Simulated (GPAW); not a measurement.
Crystal: Al.

```
Al
1.0
     0.00000    2.02481    2.02481
     2.02481    0.00000    2.02481
     2.02481    2.02481    0.00000
Al
1
Direct
  0.00000 0.00000 0.00000
```

* Program: GPAW 26.7.0
* Task: relaxation of cell and atoms
* Functional: PBEsol
* Dispersion: D4
* Potentials or basis: PAW data sets generated in the run's folder for this functional
* Cutoff: 600 eV
* Basis: pw
* k mesh: 11 × 11 × 11
* Occupations: fermi-dirac, width 0.05 eV
* Spin: no spin polarisation

At the start: pressure -3.6 GPa; volume 16.60 Å³/atom.

How do energy, volume and symmetry change on relaxing?

Over 3 steps the energy falls by 8.5 meV/atom and the volume is 15.85 Å³/atom (-4.5 %); space group Fm-3m (No. 225, to 0.05 Å).

Step by step:
| step | energy change (eV) | largest force (eV/Å) | pressure (GPa) | volume (Å³) |
| --- | --- | --- | --- | --- |
| 1 | 0.0000 | 0.0000 | -3.61 | 16.60 |
| 2 | -0.0050 | 0.0000 | -2.40 | 16.34 |
| 3 | -0.0085 | 0.0000 | 0.14 | 15.85 |

Final structure:
```
CELL_PARAMETERS angstrom
0.00000 1.99369 1.99369
1.99369 0.00000 1.99369
1.99369 1.99369 0.00000
ATOMIC_POSITIONS crystal
Al 0.00000 0.00000 0.00000
```

The cell as given is a measured one (16.60 Å³/atom); PBEsol+D4 puts the equilibrium volume -4.5 % from it, thermal expansion not counted.

Caveat: the real-space grid changes only in steps as the cell moves; pairwise dispersion overbinds metals, which lowers pressure and volume.

A run of the PBEsol+D4 cell relaxation behind this took 20 s of wall time on one thread of Arm Neoverse V1. The host was shared, so the time is rough.
